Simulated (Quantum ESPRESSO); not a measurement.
Runs of Quantum ESPRESSO 7.5 on Fe. The structure is cubic, space group Im-3m (No. 229). Conventional cell: a = 2.886 Å, b = 2.886 Å, c = 2.886 Å, α = 90.00°, β = 90.00°, γ = 90.00°. Around Fe (site symmetry m-3m) lie 8 Fe at 2.50 Å. 

```csv
task,level,potentials or basis,cell,k mesh,cutoff (eV),smearing,form of the LDA correlation,SCF threshold,symmetry,q mesh,gap on the mesh (eV),pressure (GPa),moment (μB)
band structure,LDA,PseudoDojo 0.4.1 SR LDA standard,as given,13 × 13 × 13,1225,fermi-dirac 0.05 eV,PW92,2e-10 Ry,-,-,none,(b),2.29
band structure,LDA,SG15 PBE 1.2,as given,13 × 13 × 13,952,fermi-dirac 0.05 eV,PZ81,2e-10 Ry,-,-,none,-29.1,2.19
phonons,BLYP,GBRV 1.5 PBE,relaxed,9 × 9 × 9,762,cold 0.2 eV,-,2e-10 Ry,-,-,none,0.0,(a)
band structure,PBEsol,GBRV 1.5 PBEsol,as given,13 × 13 × 13,762,fermi-dirac 0.05 eV,-,2e-10 Ry,-,-,none,-15.6,2.38
phonons,LDA,JTH 2.0 LDA,relaxed,13 × 13 × 13,490,cold 0.136 eV,PW92,2e-10 Ry,-,-,none,-,1.98
phonons,revPBE,GBRV 1.5 PBE,relaxed,9 × 9 × 9,762,cold 0.2 eV,-,2e-10 Ry,-,-,none,0.0,2.33
band structure,AM05,SG15 PBE 1.2,as given,13 × 13 × 13,952,fermi-dirac 0.05 eV,-,2e-10 Ry,-,-,none,-18.4,2.34
phonons,LDA,GBRV 1.5 LDA,relaxed,9 × 9 × 9,762,cold 0.2 eV,PZ81,2e-10 Ry,-,-,none,0.1,2.07
band structure,PBEsol,PseudoDojo 0.4.1 SR PBEsol standard,as given,13 × 13 × 13,1225,fermi-dirac 0.05 eV,-,2e-10 Ry,-,-,none,-15.6,2.38
phonon dispersion,LDA,GBRV 1.5 LDA,relaxed,10 × 10 × 10,762,cold 0.2 eV,PZ81,2e-10 Ry,-,2 × 2 × 2,none,0.1,(c)
phonons,PBEsol,GBRV 1.5 PBEsol,relaxed,11 × 11 × 11,762,cold 0.2 eV,-,2e-10 Ry,-,-,none,0.1,2.22
```

Alike in all rows: spin collinear, ferromagnetic start.

Problem. Estimate the missing entries.

Solution. (a) 2.45; (b) -24.5; (c) 2.09.

Caveats: the mesh is thin for the phonons of a metal (some runs); the q point doesn't lie on the k mesh, which can shift a metal's frequencies strongly unless the mesh is converged (some runs); the potentials were made for another functional, which shifts forces and pressure (some runs); so large a pressure means that the cell lies far from this level's equilibrium, or that cutoff or potentials fall short (some runs); the pressure on the cell as given is tens of GPa (some runs); the cutoff lies well under what these potentials need, so the values aren't converged (some runs); the cutoff is low for these files, which shifts pressure and relaxed volume (some runs).

A k mesh can miss the band edges.

A gap of «none» marks a metal or a gap under the smearing width.

Not every run made on this cell is shown here.

Run times: 11 timed runs behind this needed 14 s to 6.9 min of wall time each (median 73 s), on 1 to 4 threads or MPI ranks of various AMD EPYC, Arm Neoverse and Intel Xeon processors. For example: PBEsol band structure (2 runs), 14 to 39 s each on 1 to 2 threads or MPI ranks; LDA band structure (2 runs), 45 to 53 s each on one thread; AM05 band structure, 57 s on one thread; BLYP phonon run, 85 s on 4 MPI ranks; LDA phonon run (2 runs), 73 s to 4 min each on 1 to 4 threads or MPI ranks; PBEsol phonon run, 3.9 min on 4 MPI ranks. Each time covers all that its run computed. The hosts were shared with other jobs, which can slow a run.
